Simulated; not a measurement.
# KV3Se2O12: Electric field gradients

The cell is a measured structure from the Crystallography Open Database (COD), ions relaxed with PBE at fixed cell.

```xyz
36
Lattice="7.1210 0.0000 0.0000 -3.5605 6.1670 0.0000 0.0000 0.0000 11.4000" Properties=species:S:1:pos:R:3 pbc="T T T"
K     0.0000    4.1113   10.7217
K     3.5605    2.0557    5.0217
V     5.1763    0.7501    8.9407
V     1.9386    4.8578    3.2407
V     3.8833    4.1078    8.9407
V    -1.6158    5.4169    3.2407
V     1.6219    1.3091    8.9407
V    -0.3228    2.0592    3.2407
Se    0.0000    4.1113    5.8547
Se    3.5605    2.0557    0.1547
Se    0.0000    0.0000    0.6840
Se    0.0000    0.0000    6.3840
O     4.9449    1.3377   10.8201
O     1.3140    4.9513    5.1201
O     3.4901    3.6136   10.8201
O    -1.3844    4.8293    5.1201
O     2.2465    1.2157   10.8201
O     0.0704    2.5534    5.1201
O     5.7901    0.8299    7.1291
O     2.1763    5.4294    1.4291
O     3.5072    4.5994    7.1291
O    -2.2296    5.3370    1.4291
O     1.3842    0.7376    7.1291
O     0.0533    1.5675    1.4291
O     2.1932    5.4000    9.3185
O     3.5411    4.5994    3.6185
O    -2.2126    5.3664    9.3185
O     1.3673    0.7670    3.6185
O     0.0194    1.5676    9.3185
O     5.7731    0.8006    3.6185
O     3.5653    0.4912    8.6430
O     1.3573    3.3332    2.9430
O     4.9130    2.8420    8.6430
O    -0.0048    5.6758    2.9430
O     2.2032    2.8338    8.6430
O    -1.3525    3.3250    2.9430
```

Sites (sets of like atoms) are named by element and the number of their first atom in this list.

Computed with an electronic-structure code: DFT, PBE, plane waves and PAW, scalar-relativistic, 420 eV cutoff, Γ-centred 4×4×2 k-points, Fermi–Dirac smearing 0.02 eV.

V_zz is the principal component of the electric field gradient with the largest magnitude, η = (V_xx − V_yy)/V_zz and C_Q = eQV_zz/h. Directions are in the Cartesian axes of the cell vectors above, for the atom listed; none is given where the gradient is under 0.02 or η is above 0.95.

```json
{"site": "K", "first atom": "1", "first shell": "3 O at 2.91 Å; also 6 O at 3.29–3.30 Å", "V_zz (10²¹ V/m²)": "0.40", "η": "0.00", "direction of V_zz (x, y, z)": "0.00 0.00 1.00"}
{"site": "V", "first atom": "3", "first shell": "6 O at 1.66–2.16 Å", "V_zz (10²¹ V/m²)": "-5.98", "η": "0.63", "direction of V_zz (x, y, z)": "0.84 -0.51 0.20"}
{"site": "Se9", "first atom": "9", "first shell": "3 O at 1.72 Å", "V_zz (10²¹ V/m²)": "-35.5", "η": "0.00", "direction of V_zz (x, y, z)": "0.00 0.00 1.00"}
{"site": "Se11", "first atom": "11", "first shell": "3 O at 1.74 Å", "V_zz (10²¹ V/m²)": "-35.5", "η": "0.00", "direction of V_zz (x, y, z)": "0.00 0.00 1.00"}
{"site": "O13", "first atom": "13", "first shell": "1 Se at 1.72 Å, 1 V at 1.98 Å, angle 128°", "V_zz (10²¹ V/m²)": "13.46", "η": "0.24", "direction of V_zz (x, y, z)": "0.76 -0.42 -0.50"}
{"site": "O19", "first atom": "19", "first shell": "1 Se at 1.74 Å, 1 V at 1.91 Å, angle 129°; also 1 K at 3.30 Å", "V_zz (10²¹ V/m²)": "13.34", "η": "0.30", "direction of V_zz (x, y, z)": "0.74 -0.45 -0.50"}
{"site": "O25", "first atom": "25", "first shell": "2 V at 1.67–2.16 Å, angle 141°; also 1 K at 2.91 Å, 2 Se at 3.18–3.33 Å", "V_zz (10²¹ V/m²)": "-4.03", "η": "0.82", "direction of V_zz (x, y, z)": "0.82 0.56 0.11"}
{"site": "O31", "first atom": "31", "first shell": "2 V at 1.66–2.13 Å, angle 143°; also 1 K at 3.29 Å, 1 Se at 3.31 Å", "V_zz (10²¹ V/m²)": "-3.89", "η": "0.68", "direction of V_zz (x, y, z)": "0.10 0.98 -0.19"}
```

An axis of threefold or higher order runs through K, Se9 and Se11, so V_zz lies along it and η is zero. At O13 and O19 V_zz points along the shorter of its two bonds, to Se (within 5°) in each case.

The run behind this (36 atoms in its input) took 7.8 min (wall time) on one thread of Arm Neoverse V1, with a peak memory of 1.4 GiB. The command was `dft run input.yaml --threads 1 --pin off --max-ram 3072MiB --backend cpu --events-out ev --progress --plain --runs-dir out`. The host was shared, and the program was a development build.
